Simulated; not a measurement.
## BaGaGeH: settings compared

Launch command:

```bash
dft run input.yaml --threads 1 --pin off --max-ram 2560MiB --backend cpu --events-out ev --progress --plain --runs-dir out
```

The input file (plane waves):

```yaml
crystal:
  lattice:
    - [2.169959, 3.758478, 0.0]
    - [-2.169959, 3.758478, 0.0]
    - [0.0, 0.0, 5.196105]
  atoms:
    - { symbol: Ge, position: [0.3333, 0.3334, 0.4437] }
    - { symbol: Ba, position: [0.0, 0.0, 0.0] }
    - { symbol: Ga, position: [0.6667, 0.6666, 0.5432] }
    - { symbol: H, position: [0.6667, 0.6666, 0.873] }
  symmetry: { tolerance: 0.0003 }
kpoints:
  mp_grid: { grid: [5, 5, 4], shift: [0, 0, 0] }
magnetization:
  spin_polarized: false
scf:
  occupations: { method: fermi_dirac }
hamiltonian:
  pseudopotentials: { kind: paw }
  xc: pbe
basis:
  ecutwfc: 420
output:
  forces: true
  stress: true
  eigenvalues: true
  write_density: true
  write_potential: true
  elf: true
  volumetric_format: npy
```

Origin of the cell: a database entry, scaled a little.

The smearing width isn't typed, so it takes its default of 0.1 eV.

Output of this run (shortened):

```
Warning: the atoms were moved onto the symmetric positions of the space group found under crystal.symmetry.tolerance 3.0e-4 (fractional; no operation is sought that the atoms, as they stand i […]
Pseudopotentials: kind: paw
Pseudopotential: Ge, paw, valence charge 14, recommended cutoff 420 eV (normal), Ge.paw
Pseudopotential: Ba, paw, valence charge 10, recommended cutoff 420 eV (normal), Ba.paw
Pseudopotential: Ga, paw, valence charge 13, recommended cutoff 420 eV (normal), Ga.paw
Pseudopotential: H, paw, valence charge 1, recommended cutoff 420 eV (normal), H.paw
Functional definition: PBE
  exchange = pbe_x(kappa = kappa, mu = beta*pi^2/3)
  correlation = pbe_c(beta = beta)
Crystal: 4 atoms, lattice volume = 84.756 Å³
Basis set: ecut = 420 eV, 1667 PW (Γ), exchange–correlation on 60×60×72 points (8 copies of the dense FFT grid, shifted against one another)
Bands: 23, of which v1, the nominal top of the filled ones, is band 19 counted from 1 (18 counted from 0)
[… 11 lines left out …]
Initial density: superposition of atomic densities (neutral atoms: chi_scale 0, normalization atom), corrected by the library's trained network
Functional: x = pbe(κ = 0.804, μ = 0.219515), c = pbe(β = 0.066725)
SCF iter   1: F=—  HF=-14045.423441 eV  Δρ=1.47e-3  dr2=1.97e-3
SCF iter   2: F=—  HF=-14045.422260 eV  Δρ=1.04e-3  dr2=9.93e-4
SCF iter   3: F=—  HF=-14045.422242 eV  Δρ=4.91e-4  dr2=3.37e-4
SCF iter   4: F=—  HF=-14045.422209 eV  Δρ=1.66e-4  dr2=4.34e-5
SCF iter   5: F=—  HF=-14045.422213 eV  Δρ=9.09e-5  dr2=1.37e-5
SCF iter   6: F=—  HF=-14045.422211 eV  Δρ=4.93e-5  dr2=4.60e-6
SCF iter   7: F=—  HF=-14045.422210 eV  Δρ=1.37e-5  dr2=5.21e-7
SCF iter   8: F=-14045.422210 eV  HF=-14045.422210 eV  Δρ=4.08e-6  dr2=3.73e-8
SCF 1 converged in 8 iterations: F = -14045.422210 eV  dr2 = 3.73e-8
SCF converged after 8 iterations
Free energy (F): -14045.422210 eV
Harris-Foulkes:  -14045.422210 eV  (|F-HF|=2.69e-8)
Internal energy: -14045.416132 eV  (E = F + TS)
E sigma→0 (E₀):  -14045.419171 eV
Entropy (-TS):   -0.006078 eV (-1.519 meV/atom)
Fermi energy:    8.805591 eV
--- Per-component energies (eV) ---
  E_band       = -224.272513
  E_kinetic    = 410.443319
  E_local      = -5119.158157  (includes V_loc(G=0)·N_el)
  E_nonlocal   = 900.111931
  E_hartree    = 2307.235105
  E_xc         = -322.941517
  E_vxc        = -271.529961  (∫ρ·V_xc dr)
  E_paw        = -9233.831750  (= ΣΔE_a)
  E_vpaw       = -758.599180  (= ΣTr[D̂ρ^β])
  E_aug_tail   = -0.001027  (compensation charges beyond the density's cutoff)
  E_ewald      = -2987.274037
  E_smearing   = -0.006078  (= −TS)
  Σ components = -14045.422210   (vs F -14045.422210, Δ=0.00e0)
--- Forces (eV/Å), atoms counted from 1 ---
  atom   1  Ge     0.000000    -0.000000    -0.056371
  atom   2  Ba     0.000000     0.000000    -0.043801
  atom   3  Ga    -0.000000     0.000000    -0.053261
  atom   4  H      0.000000     0.000000     0.153394
  max |Σ_I F_I| component: 3.93e-5 eV/Å
--- Stress (GPa, compression-positive) ---
        1.332757      -0.000000      -0.000000
       -0.000000       1.332757      -0.000000
       -0.000000      -0.000000       0.885656
  P = ⅓ Tr σ = 1.1837 GPa (11.837 kbar)
```

The same input was run again with these changes:

1. `hamiltonian.xc` pbe → lda; `scf.initial_density.chi_scale` default → 0.3
2. `scf.initial_density.chi_scale` default → 0.3
3. `kpoints.mp_grid.grid` [5, 5, 4] → [2, 2, 1]; `scf.occupations.method` fermi_dirac → gaussian; `scf.occupations.width` default → 0.15
4. `basis.ecutwfc` 420 → "40 Ry/bohr"; `scf.max_iter` default → 50

```tsv
run	end	SCF iterations	P (GPa)	max force component (eV/Å)	moment (μB)	ΔE(σ→0) (meV/atom)
base	converged	8	1.18	0.153	–	0
1	converged	11	-3.04	0.072	–	–
2	converged	11	1.18	0.154	–	0.00
3	converged	9	0.49	1.429	–	433.96
4	input refused	0	–	–	–	–
```

Energies are compared only where functional, datasets, charge and starting cell are the same.

Not properties of the system: run 3 (too coarse or loose: `kpoints.mp_grid.grid` = [2, 2, 1]).

Caveats of the base run: the k mesh is coarse if the cell is a metal.

Time of the base run: 6.2 s on 1 thread of Arm Neoverse V1, with other jobs on the host, peak memory 0.34 GiB, from the program's own first density.
